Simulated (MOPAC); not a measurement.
# How the settings of MOPAC move a run on SrGaGeH

Simulated with MOPAC 23.2.5. This is a test of settings. The cell began as a database structure and was relaxed with r2SCAN in plane waves (unnamed code). It may be hypothetical. All runs are without spin polarisation.

The symmetry is P3m1 (No. 156, trigonal); conventional cell a = 4.215 Å, c = 4.982 Å, 19.16 Å³ an atom. Sr is surrounded by 3 H at 2.48 Å and 6 Ge at 3.27–3.71 Å; Ga is surrounded by 1 H at 1.73 Å and 3 Ge at 2.50 Å; Ge is surrounded by 3 Ga at 2.50 Å and 6 Sr at 3.27–3.71 Å; H is surrounded by 1 Ga at 1.73 Å and 3 Sr at 2.48 Å.

The base run uses PM7 on a cluster of 72 atoms.

```
PM7 1SCF GRADIENTS AUX(PRECISION=6) THREADS=1
crystal as a cluster of 3x3x2 conventional cells

Sr 0.000000 1 2.433285 1 0.013888 1
Ga 2.107287 1 1.216643 1 2.780071 1
Ge 0.000000 1 0.000000 1 2.193798 1
H 2.107287 1 1.216643 1 4.506662 1
Sr 0.000000 1 2.433285 1 4.996258 1
Ga 2.107287 1 1.216643 1 7.762440 1
Ge 0.000000 1 0.000000 1 7.176168 1
H 2.107287 1 1.216643 1 9.489031 1
Sr -2.107287 1 6.083213 1 0.013888 1
Ga 0.000000 1 4.866570 1 2.780071 1
Ge -2.107287 1 3.649928 1 2.193798 1
H 0.000000 1 4.866570 1 4.506662 1
Sr -2.107287 1 6.083213 1 4.996258 1
Ga 0.000000 1 4.866570 1 7.762440 1
Ge -2.107287 1 3.649928 1 7.176168 1
H 0.000000 1 4.866570 1 9.489031 1
Sr -4.214573 1 9.733140 1 0.013888 1
Ga -2.107287 1 8.516498 1 2.780071 1
Ge -4.214573 1 7.299855 1 2.193798 1
H -2.107287 1 8.516498 1 4.506662 1
Sr -4.214573 1 9.733140 1 4.996258 1
Ga -2.107287 1 8.516498 1 7.762440 1
Ge -4.214573 1 7.299855 1 7.176168 1
[... 35 lines left out ...]
Ge 6.321860 1 3.649928 1 2.193798 1
H 8.429147 1 4.866570 1 4.506662 1
Sr 6.321860 1 6.083213 1 4.996258 1
Ga 8.429147 1 4.866570 1 7.762440 1
Ge 6.321860 1 3.649928 1 7.176168 1
H 8.429147 1 4.866570 1 9.489031 1
Sr 4.214573 1 9.733140 1 0.013888 1
Ga 6.321860 1 8.516498 1 2.780071 1
Ge 4.214573 1 7.299855 1 2.193798 1
H 6.321860 1 8.516498 1 4.506662 1
Sr 4.214573 1 9.733140 1 4.996258 1
Ga 6.321860 1 8.516498 1 7.762440 1
Ge 4.214573 1 7.299855 1 7.176168 1
H 6.321860 1 8.516498 1 9.489031 1
Tv 12.643720 1 -0.000000 1 0.000000 1
Tv -6.321860 1 10.949783 1 0.000000 1
Tv 0.000000 1 0.000000 1 9.964739 1
```

Command: `mopac run.mop`. It took 1.9 s on 1 thread of Arm Neoverse V2, with other jobs on the host, peak memory 0.019 GiB.

It converged with a gap of 5.87 eV. MOPAC's gap is a Hartree-Fock orbital gap, usually far wider than a measured one, and its energy is the heat of formation.

Each further run moved one setting: method (Hamiltonian); CUTOFP (reach of the lattice sums in Å); CHARGE (charge of the cell); cluster (size of the cluster in conventional cells). Changes are from the base run, which isn't itself converged in every setting; energies of another Hamiltonian, functional, basis or charge aren't compared.

| setting | how it ended | gap change (eV) | energy change (meV/atom) | time (s) |
| --- | --- | --- | --- | --- |
| method = PM3 | converged | -1.04 | – | 4.3 |
| CUTOFP = 10 | converged | -0.22 | 69.7 | 0.72 |
| method = PM6-D3H4 | converged | -1.28 | – | 3.2 |
| CUTOFP = 40 | converged | 0.02 | -6.5 | 2.4 |
| CHARGE = 2 (poor on purpose) | refused | – | – | 0.04 |
| cluster = 1x1x1 (poor on purpose) | refused | – | – | 0.04 |

With CHARGE = 2 nothing was computed: the program refuses a charged unit cell. With cluster = 1x1x1 nothing was computed: the program stopped at its input check.

The end of the log, shortened, for CHARGE = 2:

```
 ** MOPAC: An open-source semiempirical molecular orbital program             **
                              PM7 CALCULATION RESULTS
 *  PM7        - The PM7 Hamiltonian to be used
 *                 CHARGE ON SYSTEM = +2
          INFINITE SYSTEMS MUST HAVE A ZERO CHARGE ON THE UNIT CELL
          Unit cell has a charge. Correct fault and re-submit
 *  Errors detected in keywords.  Job stopped here to avoid wasting time.
 *     Error and normal termination messages reported in this calculation     *
 * Unit cell has a charge. Correct fault and re-submit                        *
 * JOB ENDED NORMALLY                                                         *
 TOTAL JOB TIME:             0.00 SECONDS
 == MOPAC DONE ==
```

Spin-orbit coupling is left out.
